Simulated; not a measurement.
The cell is a 4-atom cell of Zn2SeS (R3m) from a materials database; cell and atoms were relaxed with r2SCAN. Space group R3m (No. 160), trigonal; conventional cell a = 3.908 Å, c = 19.162 Å, 21.12 Å³ an atom. Zn is surrounded by 1 S at 2.33 Å and 3 Se at 2.42 Å; Zn is surrounded by 3 S at 2.37 Å and 1 Se at 2.45 Å; Se is surrounded by 4 Zn at 2.42–2.45 Å; S is surrounded by 4 Zn at 2.33–2.37 Å.

```
Zn Se S
1.0
     1.95392    1.12810    6.38727
    -1.95392    1.12810    6.38727
     0.00000   -2.25619    6.38727
Zn Se S
2 1 1
Direct
  0.00377 0.00377 0.00377
  0.49639 0.49639 0.49639
  0.62444 0.62444 0.62444
  0.12539 0.12539 0.12539
```

3 runs of the program on this cell differ in the functional (and in the settings that go with it). Levels are in eV from each run's valence top; v1 is the last filled band, c1 the first empty one.

Run A, mean stress -3.7 GPa (compression positive):

| point | v2 | v1 | c1 | c2 |
| --- | --- | --- | --- | --- |
| Γ | 0.00 | 0.00 | 1.24 | 2.63 |
| T | -0.24 | -0.24 | 2.50 | 3.02 |
| H₂ | -1.99 | -1.70 | 3.91 | 3.98 |
| L | -2.10 | -1.45 | 3.49 | 3.91 |

Run B, mean stress +2.2 GPa (compression positive):

| point | v2 | v1 | c1 | c2 |
| --- | --- | --- | --- | --- |
| Γ | 0.00 | 0.00 | 1.48 | 2.83 |
| T | -0.24 | -0.24 | 2.70 | 3.22 |
| H₂ | -1.98 | -1.68 | 4.08 | 4.14 |
| L | -2.09 | -1.43 | 3.67 | 4.07 |

Run C, mean stress 0.0 GPa (compression positive):

| point | v2 | v1 | c1 | c2 |
| --- | --- | --- | --- | --- |
| Γ | 0.00 | 0.00 | 2.04 | 3.35 |
| T | -0.24 | -0.24 | 3.20 | 3.77 |
| H₂ | -2.02 | -1.72 | 4.50 | 4.56 |
| L | -2.14 | -1.46 | 4.07 | 4.51 |

Question: Match the runs to LDA, PBE, r2SCAN.

Answer: A is LDA, B is PBE, C is r2SCAN. In order of the gap: LDA 1.24, PBE 1.48, r2SCAN 2.04 eV. The stress vanishes for r2SCAN, which relaxed the cell.

(Simulation; spin polarisation is off.)

The runs are scalar-relativistic, without spin-orbit coupling.

Wall-clock times with 4 atoms in the input: LDA single point, 19 s; PBE band structure, 23 s; r2SCAN single point, 44 s; PBE relaxation, 77 s; r2SCAN relaxation, 2.4 min. They ran on 2 threads of Arm Neoverse N1. Launch command: `dft run input.yaml --threads 2 --pin off --max-ram 2211MiB --backend cpu --events-out ev --progress --plain --runs-dir out`. Each time covers all that its run computed. The hosts were shared, and the program was a development build.
